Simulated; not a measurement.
# Calculated ⁴¹K NMR of the central transition for K₂SnTe₃

Cell: a computed structure from the Materials Project (it need not be an observed phase).

Space group Cmce (No. 64); a = 23.2877, b = 8.7388, c = 8.7698 Å.

```csv
site,Wyckoff,site symmetry,x,y,z
K1,8d,2..,0.9223,0.0000,0.0000
K5,8d,2..,0.7656,0.0000,0.0000
Sn,8d,2..,0.5844,0.0000,0.0000
Te13,16g,1,0.3504,0.6848,0.3148
Te21,8f,m..,0.5000,0.3331,0.3333
```

One atom of each set is listed; the run and its k-mesh use a cell of 24 atoms with edges of 12.44, 12.44, 8.77 Å.

Method: Kohn–Sham DFT, PBE, plane waves and PAW, scalar-relativistic, 420 eV cutoff, Γ-centred 4×4×3 k-points, Fermi–Dirac smearing 0.02 eV.

⁴¹K has I = 3/2 and Q = 73.40 mb (Pyykkö 2018); at 14.1 T its Larmor frequency is ν₀ = 15.4 MHz. Only the quadrupole interaction is simulated: positions count from each site's isotropic chemical shift, and J coupling is left out, as are shift anisotropy and dipolar coupling, which fast spinning averages.

Question: Give C_Q, η, the quadrupolar product P_Q = |C_Q|(1 + η²/3)^½, the second-order isotropic shift and the breadth of the pattern (fast magic-angle spinning) for each K site.

Answer: 

| site | first shell | C_Q (MHz) | η | P_Q (MHz) | δ_QIS (ppm) | breadth (kHz) |
| --- | --- | --- | --- | --- | --- | --- |
| K1 | 8 Te at 3.61–3.73 Å, 2 K at 3.62–3.65 Å, 4 Sn at 4.37–4.39 Å | 3.19 | 0.00 | 3.19 | -1073 | 35.4 |
| K5 | 6 Te at 3.54–3.76 Å, 1 K at 3.65 Å | 1.94 | 0.42 | 2.00 | -422 | 15.1 |

δ_QIS = −(ν_Q²/30ν₀²)[I(I+1) − 3/4](1 + η²/3) × 10⁶ ppm with ν_Q = 3|C_Q|/[2I(2I−1)]; it falls as 1/B₀² in ppm, and the breadth as 1/B₀ in kHz.

The broadest static pattern spans 86 kHz. The table holds for spinning faster than that; slower spinning leaves sidebands.

Without spin–orbit coupling the gradients at and beside Te can be off by some per cent, at some sites by more.

Cost: the run behind this (24 atoms in its input) took 4.3 min (wall time) on one thread of Arm Neoverse V2. Command: `dft run input.yaml --threads 1 --pin off --max-ram 3072MiB --backend cpu --events-out ev --progress --plain --runs-dir out`. The host was shared with other jobs. The program was a development build.
